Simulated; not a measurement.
## SiO$_{2}$: a faulty run and its cure

Someone meant to compute SiO$_{2}$ with LDA, plane waves and PAW and wrote this input.

```yaml
crystal:
  lattice:
    - [-2.37405, 2.37405, 3.744]
    - [2.37405, -2.37405, 3.744]
    - [2.37405, 2.37405, -3.744]
  atoms:
    - { symbol: Si, position: [0.0631983414, -0.0280787567, 0.0075990068] }
    - { symbol: Si, position: [0.7884318319, 0.2446799056, 0.4990324097] }
    - { symbol: O, position: [1.0096355133, 0.6121395703, 0.8803777446] }
    - { symbol: O, position: [0.3663230603, 0.2477933503, 0.3383947762] }
    - { symbol: O, position: [0.7372208091, 0.0926166805, 0.1383262668] }
    - { symbol: O, position: [0.9022219479, 0.0405006605, 0.7109561984] }
basis:
  ecutwfc: 420
kpoints:
  mp_grid: { grid: [6, 6, 6] }
hamiltonian:
  xc: lda
scf:
  occupations: { method: gaussian, width: 0.02 }
output:
  forces: true
  stress: true
  eigenvalues: true
relax:
  adjacent_minimum: "off"
  f_tol: 0.005
  max_steps: 3
  cell: { stress_tol: 0.05 }
```

Command:

```bash
dft run input.yaml --threads 1 --pin off --max-ram 2560MiB --backend cpu --events-out ev --progress --plain --runs-dir out
```

The program printed (HF is the Harris–Foulkes energy, dr2 the density residual in eV):

```text
PAW frozen core: Si, regenerated for the run's functional, and the local potential with it (the file was generated under x = pbe(κ = 0.804, μ = 0.2195), c = pbe(β = 0.0667))
PAW frozen core: O, regenerated for the run's functional, and the local potential with it (the file was generated under x = pbe(κ = 0.804, μ = 0.2195), c = pbe(β = 0.0667))
Initial density: superposition of atomic densities, corrected by the library's trained network
SCF iter   1: HF=-3441.445726 eV  Δρ=1.26e-2  dr2=1.17e-1
SCF iter   2: HF=-3441.418004 eV  Δρ=6.10e-3  dr2=1.58e-2
SCF iter   3: HF=-3441.412828 eV  Δρ=1.60e-3  dr2=8.27e-4
SCF iter   4: HF=-3441.412695 eV  Δρ=7.54e-4  dr2=3.87e-4
   ...
SCF 1 converged in 7 iterations: F = -3441.412588 eV  dr2 = 6.43e-8
relax step   1: F+E_penalty+E_count = -3441.41258816 eV  Δ(F+E_penalty+E_count) = +0.000e0 eV  max|allowed force component| = 1.153e1 eV/Å  Δτ_max = 0.0000 Å  P = +20.311 GPa  Ω = 84.406 Å³  (7 SCF iters, dr2 threshold 1.00e-7 eV, accepted)
Crystal: 6 atoms, lattice volume = 86.144 Å³
Basis set: ecut = 420 eV, 1687 PW (Γ)
Initial density: handed on by an earlier stage of this run
SCF 2 converged in 7 iterations: F = -3443.363478 eV  dr2 = 3.97e-7
relax step   2: F+E_penalty+E_count = -3443.36347756 eV  Δ(F+E_penalty+E_count) = -1.951e0 eV  max|allowed force component| = 6.122e0 eV/Å  Δτ_max = 0.0732 Å  P = +7.423 GPa  Ω = 86.144 Å³  energy of the carried Pulay correction = -8.035e-3 eV  (7 SCF iters, dr2 threshold 6.00e-7 eV, accepted)
Crystal: 6 atoms, lattice volume = 87.918 Å³
Basis set: ecut = 420 eV, 1739 PW (Γ)
SCF iter   9: HF=-3445.155729 eV  Δρ=2.23e-6  dr2=3.05e-9
SCF iter  10: HF=-3445.155729 eV  Δρ=6.67e-7  dr2=1.39e-10
SCF iter  11: F=-3445.155729 eV  HF=-3445.155729 eV  Δρ=1.76e-7  dr2=7.89e-12
SCF 3 converged in 11 iterations: F = -3445.155729 eV  dr2 = 7.89e-12
relax step   3: F+E_penalty+E_count = -3445.15572892 eV  Δ(F+E_penalty+E_count) = -1.792e0 eV  max|allowed force component| = 1.523e0 eV/Å  Δτ_max = 0.2000 Å  P = +3.144 GPa  Ω = 87.918 Å³  energy of the carried Pulay correction = -1.607e-2 eV  (11 SCF iters, accepted)
Step failed. What follows is not a result of the run: it is the report of the last solve that finished, which converged after 11 SCF iterations.
Free energy (F): -3445.155729 eV
E sigma→0 (E₀):  -3445.155729 eV
Fermi energy:    3.579508 eV
--- Forces (eV/Å), atoms counted from 1 ---
  atom   1  Si     0.86702440    -0.59468549    -0.62871292
  atom   2  Si     1.35742782     0.04965115    -1.52269063
  atom   3  O     -0.52066464     0.30331535     0.61657520
  atom   4  O     -0.08949848     0.85529744     0.32295294
  atom   5  O     -0.72546271     0.06265649     0.79586761
  atom   6  O     -0.88882656    -0.67623148     0.41600624
--- Stress (GPa, compression-positive) ---
        2.848453       1.269947      -0.272971
        1.269947       2.231753       0.063556
       -0.272971       0.063556       2.195200
  P = ⅓ Tr σ = 2.4251 GPa (24.251 kbar)
```

Question: What is wrong, and how is it cured?

Answer: The fault is a relaxation cut at too few steps. Forces or stress still stood over their tolerances at the last step allowed. The cure is more steps.

The change to the input:

```diff
 relax:
-  max_steps: 3
+  max_steps: 100
```

The mended run converges, with a pressure of 0.01 GPa, a gap on the mesh of 5.77 eV.

The mended run took 4.8 min on 1 thread of Intel(R) Xeon(R) Platinum 8375C CPU @ 2.90GHz (Ice Lake), on a shared host, peak memory 0.5 GiB.

This form isn't the usual stable structure of the compound.